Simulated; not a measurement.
Runs of the program on Al2O3. The structure is hexagonal, space group P-6m2 (No. 187). The conventional cell has a = 2.884 Å, b = 2.884 Å, c = 9.337 Å, α = 90.00°, β = 90.00°, γ = 120.00°. Around Al (site symmetry 3m) lie 3 O at 1.80 Å. Around O (site symmetry 3m) lie 3 Al at 1.80 Å. O (site symmetry -6m2) is surrounded by 6 Al at 2.18 Å. Measurements of this composition are mostly on another form, of space group No. 167.

| task | level | cutoff (eV) | basis error allowed | gap on the mesh (eV) | pressure (GPa) | largest force (eV/Å) |
| --- | --- | --- | --- | --- | --- | --- |
| single point | PBEsol | 441 | 0.001 eV/atom | 4.77 | -2.9 | 0.14 |
| band structure | LDA | 406 | 0.002 eV/atom | (a) | (b) | 0.49 |
| band structure | r2SCAN | 406 | 0.002 eV/atom | 5.65 | -4.5 | 0.38 |
| band structure | PBEsol | 405 | 0.002 eV/atom | 4.77 | -2.9 | 0.14 |

Alike in all rows: potentials or basis all-electron LAPW, scalar-relativistic; no spin polarisation; cell as given; k mesh 11 × 11 × 3; smearing fermi-dirac 0.05 eV.

Q: Estimate the missing entries.

A: (a) 4.78; (b) -6.8.

Caveats: an odd mesh through Γ misses points on the zone boundary, where band edges often lie (some runs).

Not every run made on this cell is shown here.

Wall-clock times with 5 atoms in the input: PBEsol single point, 12 s; LDA band structure, 28 s; PBEsol band structure, 29 s; r2SCAN band structure, 33 s. They ran on 4 threads of Intel Xeon Platinum 8375C (Ice Lake) or Intel Xeon at 2.5 GHz (Skylake/Cascade Lake). Each time covers all that its run computed. The hosts were shared with other jobs. The program was a development build.
